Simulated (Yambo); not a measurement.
# HgSe (F-43m) in Yambo: further runs, part 2 of 5

Yambo 5.3.0. Earlier steps stand in the parts before.

**3. Optical spectrum by the Bethe-Salpeter equation, PBE**

bse5.in

```
optics
bse
bss
rim_cut
em1s
RandQpts= 1000000
RandGvec= 50 RL
Chimod= "HARTREE"
% BndsRnXs
 1 | 48 |
%
NGsBlkXs= 5 Ry
% LongDrXs
 1 | 1 | 1 |
%
BSKmod= "SEX"
BSEmod= "resonant"
BSSmod= "d"
% BSEQptR
 1 | 1 |
%
% BSEBands
 17 | 21 |
%
BSENGexx= 10 Ry
BSENGBlk= 5 Ry
% BEnRange
 0 | 10 | eV
%
% BDmRange
 0.05 | 0.05 | eV
%
BEnSteps= 300
% BLongDir
 1 | 1 | 1 |
%
BSEprop= "abs"
WRbsWF
```

scf.in

```
&CONTROL
  calculation = 'scf'
  prefix = 'pwscf'
  outdir = './tmp'
  pseudo_dir = './pseudo'
/
&SYSTEM
  ibrav = 0
  A = 4.29779502
  nat = 2
  ntyp = 2
  ecutwfc = 86
  nbnd = 26
  occupations = 'smearing'
  smearing = 'fd'
  degauss = 0.00367493
  force_symmorphic = .true.
/
&ELECTRONS
  conv_thr = 4d-10
  electron_maxstep = 120
  mixing_beta = 0.5
/
ATOMIC_SPECIES
Hg   200.5920 Hg.upf
Se    78.9710 Se.upf
CELL_PARAMETERS alat
   0.0000000000    0.7071067805    0.7071067805
   0.7071067805    0.0000000000    0.7071067805
   0.7071067805    0.7071067805    0.0000000000
ATOMIC_POSITIONS alat
Hg     0.0000000000    0.0000000000    0.0000000000
Se     1.0606601708    1.0606601708    1.0606601708
K_POINTS automatic
8 8 8 0 0 0
```

nscf.in

```
&CONTROL
  calculation = 'nscf'
  prefix = 'pwscf'
  outdir = './tmp'
  pseudo_dir = './pseudo'
/
&SYSTEM
  ibrav = 0
  A = 4.29779502
  nat = 2
  ntyp = 2
  ecutwfc = 86
  nbnd = 48
  occupations = 'smearing'
  smearing = 'fd'
  degauss = 0.00367493
  force_symmorphic = .true.
/
&ELECTRONS
  conv_thr = 1d-08
  diago_full_acc = .true.
  diago_thr_init = 1d-06
/
ATOMIC_SPECIES
Hg   200.5920 Hg.upf
Se    78.9710 Se.upf
CELL_PARAMETERS alat
   0.0000000000    0.7071067805    0.7071067805
   0.7071067805    0.0000000000    0.7071067805
   0.7071067805    0.7071067805    0.0000000000
ATOMIC_POSITIONS alat
Hg     0.0000000000    0.0000000000    0.0000000000
Se     1.0606601708    1.0606601708    1.0606601708
K_POINTS automatic
6 6 6 0 0 0
```

Potentials or basis: PseudoDojo 0.5 SR PBE standard.

Launch:

```bash
$ OMP_NUM_THREADS=1 pw.x -in scf.in > scf.out
$ OMP_NUM_THREADS=1 pw.x -in nscf.in > nscf.out
$ cd tmp/pwscf.save; p2y; mv SAVE ../..; cd ../..
$ OMP_NUM_THREADS=1 yambo
$ mkdir -p bse5; ln -s $PWD/bse3/ndb.em1s* bse5/
$ mkdir -p bse5; ln -s $PWD/g0w00/ndb.RIM bse5/
$ OMP_NUM_THREADS=1 yambo -F bse5.in -J bse5 -C bse5_out
$ OMP_NUM_THREADS=1 ypp -J bse5 -C bse5_out -e s -b 1
```

Yambo's report:

```text
[... sections 02.01 to 02.04 as in the set-up run ...]

  [02.05] Energies & Occupations
  ==============================

  [X] === General ===
  [X] Electronic Temperature                        :  0.258693E-1   300.200    [eV K]
  [X] Bosonic    Temperature                        :  0.258606E-1   300.100    [eV K]
  [X] Finite Temperature mode                       : yes
  [X] El. density                                   :  0.64133E+24 [cm-3]
  [X] Fermi Level                                   :  9.158207 [eV]

  [X] === Gaps and Widths ===
  [X] Conduction Band Min                           :  9.158207 [eV]
  [X] Valence Band Max                              :  9.158207 [eV]
  [X] Filled Bands                                  :  16
  [X] Metallic Bands                                :  17  19
  [X] Empty Bands                                   :   20   48

  [X] === Metallic Characters ===
  [X] N of el / N of met el                         :  36.00000   3.99995
  [X] Average metallic occ.                         :  0.333329

  [WARNING] [X] Metallic system

 [03] Transferred momenta grid and indexing
 ==========================================

 IBZ Q-points                                      :  16
 BZ  Q-points                                      :  216

 K/Q-points units:
 rlu = crystal or reduced units; cc = cartesian coordinates; iku = interal k-units

 Q [ 1]         [rlu]:  0.000000  0.000000  0.000000
 Q [ 2]         [rlu]: -0.32479E-17 -0.32479E-17  0.16667
 Q [ 3]         [rlu]: -0.64959E-17 -0.64959E-17  0.33333
 Q [ 4]         [rlu]: -0.29406E-17 -0.29406E-17 -0.50000
 Q [ 5]         [rlu]: -0.15626E-16  0.16667      0.16667
 Q [ 6]         [rlu]: -0.43688E-16  0.16667      0.33333
 Q [ 7]         [rlu]:  0.30512E-17  0.16667      0.50000
 Q [ 8]         [rlu]: -0.29406E-17  0.16667     -0.33333
 Q [ 9]         [rlu]:  0.64959E-17  0.16667     -0.16667
 Q [10]         [rlu]: -0.31251E-16  0.33333      0.33333
 Q [11]         [rlu]:  0.14210E-16  0.33333      0.50000
 Q [12]         [rlu]:  0.34447E-17  0.33333     -0.33333
 Q [13]         [rlu]:  0.88237E-17 -0.50000     -0.50000
 Q [14]         [rlu]:  0.166667  0.333333  0.500000
 Q [15]         [rlu]:  0.166667  0.333333 -0.333333
[... 102 lines left out ...]
     [K] Exchange                                     : yes [res]
     [K] Correlation                                  : yes [res]
     [K] Kernel`s coupling                            : no
     [K] Exchange                                     : no [cpl]
     [K] Correlation                                  : no [cpl]
     [K] W interaction is bare                        : no
     [K] ALDA kernel in R-space                       : no
     [K] RL vectors                                   :  229 [exchange]
     [K] RL vectors                                   :   89 [correlation]
     [K] E/h energy range                             : -1.000000 -1.000000 [eV]
     [K] Coupling range                               :  100.0000  100.0000 [o/o]
     [W] Interaction is diagonal                      : no
     [W] Matrix size                                  :   89
     [W] Bands                                        :    1   48
     [W] e/h energy range                             : -1.000000 -1.000000 [eV]
     [W] Poles                                        :  100.0000 [o/o]
     [W] RL vectors in the sum                        :   6303
     [W] [r,Vnl] included                             : yes
     [W] Field direction                              :  0.577350E-5  0.577350E-5  0.577350E-5
     [W] Coulomb Cutoff                               : none
     [W] Hxc Kernel                                   : HARTREE
     [RIM] RL components                              :   51 [col]
     [RIM] Random points                              :  1000000 [col]
     [SOC] Perturbative SOC                           : no
     [K] Kernel long-range exchange                   : BAR

    [07.01.05.03] Wave-Function Phases
    ==================================

    [BSE] WF phases found       :  64.29688 [o/o]

   [07.01.06] BSE solver(s) @q1
   ============================

   [07.01.07] Diago Solver @q1
   ===========================

   [WR./bse5//ndb.BS_diago_Q1]-----------------------------------------------------
    BS kernel          energies                      : Perdew, Burke & Ernzerhof(X)+Perdew, Burke & Ernzerhof(C)
    [K] Identifier                                   :   6160
    [K] Dimension                                    :  1296
    [K] Bands                                        :  17  21
    [K] Exchange                                     : yes [res]
    [K] Correlation                                  : yes [res]
    [K] Kernel`s coupling                            : no
    [K] Exchange                                     : no [cpl]
    [K] Correlation                                  : no [cpl]
    [K] W interaction is bare                        : no
    [K] ALDA kernel in R-space                       : no
    [K] RL vectors                                   :  229 [exchange]
    [K] RL vectors                                   :   89 [correlation]
    [K] E/h energy range                             : -1.000000 -1.000000 [eV]
    [K] Coupling range                               :  100.0000  100.0000 [o/o]
    [W] Interaction is diagonal                      : no
    [W] Matrix size                                  :   89
    [W] Bands                                        :    1   48
    [W] e/h energy range                             : -1.000000 -1.000000 [eV]
    [W] Poles                                        :  100.0000 [o/o]
    [W] RL vectors in the sum                        :   6303
    [W] [r,Vnl] included                             : yes
    [W] Field direction                              :  0.577350E-5  0.577350E-5  0.577350E-5
    [W] Coulomb Cutoff                               : none
    [W] Hxc Kernel                                   : HARTREE
    [RIM] RL components                              :   51 [col]
    [RIM] Random points                              :  1000000 [col]
    [SOC] Perturbative SOC                           : no
    [K] Kernel long-range exchange                   : BAR
    [BSS] Eigenstates included                       : yes
    [BSS] Field direction                            :  0.577350E-5  0.577350E-5  0.577350E-5
    [BSS] Eigenstates computed                       :  1296
    [BSS] Number of BSE matrices                     :  1

   [WARNING] [EPS_extend] Possible inaccuracy in the EPS prolungation
```

o-bse5.exc_qpt1_E_sorted:

```text
# [K] Identifier                                  :   6160
# [K] Dimension                                   :  1296
# [K] Bands                                       :  17  21
# [K] Exchange                                    : yes [res]
# [K] Correlation                                 : yes [res]
# [K] Kernel`s coupling                           : no
# [K] Exchange                                    : no [cpl]
# [K] Correlation                                 : no [cpl]
[... 27 lines left out ...]
#    E [ev]             Strength           Index
#
    0.968043122         1.00000000         1.00000000
    0.968552932        0.268613709E-3      2.00000000
    0.969062008        0.993043434         3.00000000
    0.986008995        0.661614996E-4      4.00000000
    0.986520491        0.334305713E-5      5.00000000
    0.987029850        0.545145835E-4      6.00000000
[... 35 lines left out ...]
     2.04552652        0.280118923         42.0000000
     2.04559826        0.126315176E-1      43.0000000
[... 1255 further lines ...]
```

What came out:

```yaml
Band_gap_on_the_k_mesh_mean-field_level: none (metal or under the smearing width)
```

Dielectric function (along the field direction of the input):
| energy (eV) | real part | imaginary part |
| --- | --- | --- |
| 0.27 | 10.76 | 0.47 |
| 0.60 | 16.21 | 1.49 |
| 0.94 | 40.98 | 51.73 |
| 1.27 | -0.91 | 2.63 |
| 1.61 | 16.31 | 5.36 |
| 1.94 | 1.13 | 14.83 |
| 2.27 | -7.00 | 1.86 |
| 2.61 | 0.84 | 1.05 |
| 2.94 | 15.08 | 11.58 |
| 3.28 | -6.93 | 6.67 |
| 3.61 | -5.09 | 1.46 |
| 3.95 | 1.06 | 1.34 |
| 4.28 | 8.14 | 6.58 |
| 4.62 | 3.15 | 3.41 |
| 4.95 | -8.28 | 7.02 |
| 5.28 | -2.09 | 4.41 |
| 5.62 | -3.67 | 5.45 |
| 5.95 | 0.49 | 4.09 |
| 6.29 | -1.72 | 4.04 |
| 6.62 | -7.06 | 3.13 |
| 6.96 | -4.81 | 5.92 |
| 7.29 | -4.73 | 1.28 |
| 7.63 | -4.29 | 3.39 |
| 7.96 | -5.04 | 0.76 |
| 8.29 | -2.81 | 1.95 |
| 8.63 | -2.24 | 1.06 |
| 8.96 | -3.07 | 0.17 |
| 9.30 | -2.14 | 0.24 |
| 9.63 | -2.40 | 0.27 |
| 10.00 | -2.42 | 0.21 |

Caveat: the intraband (Drude) term of the metal is left out; the ground state has no gap, which makes the many-body step unreliable; the transitions start from uncorrected Kohn-Sham levels, so peaks lie too low; exciton energies and binding change strongly with the k mesh and aren't converged on this one; the real part holds the resonant terms alone and isn't the full dielectric function; spectra need much finer meshes, so this one isn't converged.

(Continued in part 3 of 5.)

The Yambo run behind this (2 atoms in its input) took 25 s of wall time on one thread of Arm Neoverse V1. The host was shared, so the time is rough. The ground-state run before it isn't counted.
